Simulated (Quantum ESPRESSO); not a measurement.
HgS, 2 atoms in the cell. It takes space group Fm-3m (No. 225, cubic). The conventional cell has a = 5.582 Å, b = 5.582 Å, c = 5.582 Å, α = 90.00°, β = 90.00°, γ = 90.00°. Hg (site symmetry m-3m) is surrounded by 6 S at 2.79 Å. S (site symmetry m-3m) is surrounded by 6 Hg at 2.79 Å. Measurements of this composition are mostly on another form, of space group No. 152.

```yaml
Program: Quantum ESPRESSO 7.5
Task: single point
Functional: PBE
Potentials_or_basis: SSSP 1.3 efficiency PBE
Cutoff: 816 eV
Density_cutoff: 5987 eV
k_mesh: 8 × 8 × 8
Occupations: fermi-dirac, width 0.05 eV
Spin: no spin polarisation
Mixing_beta: 0.5
Most_SCF_iterations: 120
SCF_threshold: 4e-10 Ry
```

Potentials or basis: SSSP 1.3 efficiency PBE.

Launch:

```console
$ OMP_NUM_THREADS=1 pw.x -in pw.in > pw.out
```

Hardware: 1 thread of Intel(R) Xeon(R) Platinum 8259CL CPU @ 2.50GHz (Skylake/Cascade Lake), on a shared host.

Estimate the wall time of this run.

Run time: 38 s on 1 thread of Intel(R) Xeon(R) Platinum 8259CL CPU @ 2.50GHz (Skylake/Cascade Lake), with other jobs on the host, peak memory 0.24 GiB. Counts: scf iterations 9, k pools 1, bands 20, k points 29, g dense 45671.
